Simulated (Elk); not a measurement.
**Density of states of ZnCu**

```cif
data_structure
_symmetry_space_group_name_H-M 'Pm-3m'
_symmetry_Int_Tables_number 221
_cell_length_a 2.9206
_cell_length_b 2.9206
_cell_length_c 2.9206
_cell_angle_alpha 90.000
_cell_angle_beta 90.000
_cell_angle_gamma 90.000
_cell_volume 24.91
loop_
_atom_site_label
_atom_site_type_symbol
_atom_site_symmetry_multiplicity
_atom_site_Wyckoff_symbol
_atom_site_fract_x
_atom_site_fract_y
_atom_site_fract_z
_atom_site_occupancy
Zn1 Zn 1 b 0.50000 0.50000 0.50000 1
Cu1 Cu 1 a 0.00000 0.00000 0.00000 1
```

The runs use the primitive cell with vectors (2.921, 0.000, 0.000), (0.000, 2.921, 0.000), (0.000, 0.000, 2.921) Å, to which the k mesh refers.

Structure from Materials Project entry mp-987 (possibly hypothetical), not relaxed further.

All numbers below come from DFT, PBE, all-electron APW+lo, Dirac cores, scalar-relativistic bands in Elk 11.2.3 with local patches.

The runs use a Γ-centred 10×10×10 k mesh, Fermi–Dirac smearing of 0.0816 eV, R·Kmax = 8 on the mean sphere radius, lmax = 10, no spin polarisation; no run of a second program bears this one out, and levels, gaps and moments can depend on Elk's basis and start.

**Question.** Which of the resolved shells contributes most within 0.3 eV of the Fermi level?

**Answer.** Cu d, with 27 % of all states there; Zn p follows with 13 %.

**Question.** Where is the centre of the filled Zn d states between -15 eV and the top of the filled states?

**Answer.** -7.34 eV from the Fermi level.

**Question.** Tabulate the density of states.

**Answer.** States per eV and cell, averaged over 0.4 eV, from -9.8 to 5.9 eV, with energies (bin centres) from the Fermi level; empty bins are left out. The partial columns, the largest 5 alone, are parts inside the muffin-tin spheres by angular momentum, or the part between the spheres (interstitial), summed over atoms of an element.
| E (eV) | total | Zn d | Cu d | interstitial | Zn s | Zn p |
| --- | --- | --- | --- | --- | --- | --- |
| -9.7 | 0.17 | 0.00 | 0.00 | 0.08 | 0.04 | 0.00 |
| -9.3 | 0.23 | 0.01 | 0.00 | 0.11 | 0.05 | 0.01 |
| -8.9 | 0.32 | 0.04 | 0.00 | 0.14 | 0.07 | 0.01 |
| -8.5 | 0.63 | 0.24 | 0.01 | 0.20 | 0.09 | 0.01 |
| -8.1 | 3.89 | 3.00 | 0.08 | 0.50 | 0.11 | 0.03 |
| -7.7 | 9.48 | 8.38 | 0.20 | 0.66 | 0.07 | 0.03 |
| -7.4 | 9.64 | 8.91 | 0.17 | 0.43 | 0.04 | 0.02 |
| -7.0 | 3.01 | 2.66 | 0.04 | 0.18 | 0.05 | 0.02 |
| -6.6 | 0.56 | 0.24 | 0.04 | 0.15 | 0.06 | 0.03 |
| -6.2 | 0.54 | 0.15 | 0.06 | 0.17 | 0.07 | 0.03 |
| -5.8 | 0.59 | 0.12 | 0.10 | 0.18 | 0.09 | 0.03 |
| -5.4 | 0.78 | 0.13 | 0.22 | 0.22 | 0.12 | 0.03 |
| -5.0 | 1.03 | 0.14 | 0.41 | 0.25 | 0.14 | 0.04 |
| -4.7 | 0.86 | 0.08 | 0.42 | 0.20 | 0.06 | 0.05 |
| -4.3 | 1.88 | 0.10 | 1.20 | 0.35 | 0.03 | 0.11 |
| -3.9 | 4.46 | 0.21 | 3.45 | 0.54 | 0.03 | 0.13 |
| -3.5 | 6.05 | 0.17 | 5.21 | 0.49 | 0.01 | 0.10 |
| -3.1 | 7.34 | 0.18 | 6.63 | 0.39 | 0.01 | 0.06 |
| -2.7 | 3.60 | 0.10 | 3.20 | 0.20 | 0.02 | 0.03 |
| -2.3 | 0.71 | 0.03 | 0.48 | 0.11 | 0.01 | 0.03 |
| -2.0 | 0.74 | 0.02 | 0.42 | 0.15 | 0.01 | 0.05 |
| -1.6 | 0.87 | 0.03 | 0.44 | 0.20 | 0.02 | 0.07 |
| -1.2 | 0.74 | 0.03 | 0.31 | 0.20 | 0.02 | 0.07 |
| -0.8 | 0.65 | 0.03 | 0.23 | 0.20 | 0.02 | 0.07 |
| -0.4 | 0.58 | 0.03 | 0.18 | 0.19 | 0.02 | 0.07 |
| 0.0 | 0.51 | 0.03 | 0.14 | 0.18 | 0.02 | 0.06 |
| 0.4 | 0.46 | 0.02 | 0.11 | 0.16 | 0.02 | 0.06 |
| 0.7 | 0.41 | 0.02 | 0.09 | 0.15 | 0.02 | 0.06 |
| 1.1 | 0.34 | 0.02 | 0.07 | 0.13 | 0.01 | 0.05 |
| 1.5 | 0.29 | 0.02 | 0.05 | 0.11 | 0.01 | 0.04 |
| 1.9 | 0.26 | 0.01 | 0.05 | 0.10 | 0.02 | 0.04 |
| 2.3 | 0.40 | 0.02 | 0.09 | 0.13 | 0.07 | 0.04 |
| 2.7 | 0.58 | 0.03 | 0.11 | 0.19 | 0.10 | 0.05 |
| 3.1 | 0.72 | 0.05 | 0.12 | 0.25 | 0.11 | 0.06 |
| 3.4 | 0.76 | 0.05 | 0.11 | 0.27 | 0.11 | 0.07 |
| 3.8 | 0.77 | 0.05 | 0.10 | 0.28 | 0.10 | 0.08 |
| 4.2 | 0.68 | 0.05 | 0.08 | 0.26 | 0.08 | 0.07 |
| 4.6 | 0.67 | 0.05 | 0.07 | 0.26 | 0.08 | 0.08 |
| 5.0 | 0.72 | 0.04 | 0.07 | 0.28 | 0.08 | 0.09 |
| 5.4 | 0.69 | 0.04 | 0.07 | 0.27 | 0.07 | 0.10 |
| 5.8 | 0.68 | 0.04 | 0.07 | 0.27 | 0.06 | 0.11 |

Run time: the Elk run behind this (2 atoms in its input) took 66 s of wall time on one thread (processor not recorded).
